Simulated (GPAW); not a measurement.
# TiAu in GPAW: convergence with k mesh

Crystal: TiAu.

```xyz
2
Lattice="2.9865 0.0000 0.0000 -1.4932 2.5864 0.0000 0.0000 0.0000 4.5540" Properties=species:S:1:pos:R:3 pbc="T T T"
Au    0.0000    1.7242    2.2770
Ti    0.0000    0.0000    0.0000
```

Measurements of this composition are mostly on another form, of space group No. 51.

| Property | Result |
| --- | --- |
| Program | GPAW 26.7.0 |
| Task | convergence study |
| Functional | RPBE |
| Potentials or basis | the program's PAW data sets (release 1.2.1) made for this functional |
| Cutoff | 600 eV |
| Basis | pw |
| k mesh | 2 × 2 × 2 |
| Occupations | fermi-dirac, width 0.05 eV |
| Spin | no spin polarisation |

These are the settings of the first run; the series varies k mesh, with any setting tied to it.

Hardware: 1 thread of Arm Neoverse V2 (shared host).

The values tried are 2 × 2 × 2, 3 × 3 × 2, 4 × 4 × 3, 5 × 5 × 3, 7 × 7 × 4, 8 × 8 × 5, 9 × 9 × 5, 11 × 11 × 7, 14 × 14 × 8, loosest first. From which on does the pressure stay within 0.1 GPa of the tightest run that finished?

From 9 × 9 × 5 on.

```
     k mesh  energy less the tightest run, at zero smearing (meV/atom)  pressure (GPa)  SCF cycles  CPU time (s)  peak memory (GiB)
  2 × 2 × 2                                                     539.92            2.70          11           4.1               0.14
  3 × 3 × 2                                                    -113.73            0.69          12           5.4               0.14
  4 × 4 × 3                                                      36.29            3.25          12           6.5               0.14
  5 × 5 × 3                                                      -7.85            2.58          11           7.3               0.14
  7 × 7 × 4                                                       6.41            3.04          11            15               0.15
  8 × 8 × 5                                                      -2.54            2.74          12            19               0.16
  9 × 9 × 5                                                       0.00            2.92          12            23               0.16
11 × 11 × 7                                                      -1.24            2.88          12            39               0.18
14 × 14 × 8                                                       0.00            2.89          12            69               0.22
```

Not settled before the last step: the energy (to 1 meV/atom). Meshes of other sizes hit other points, so gaps and Fermi surfaces needn't settle smoothly. The tightest run that finished is the yardstick and may itself not be fully converged.

Caveat, for the tightest run too: with these Cu and Au data sets, volumes or pressures lay over 1.5 % or 2 GPa off other programs in two to four cells of ten. Spin-orbit coupling is left out, which matters for the levels of Au.
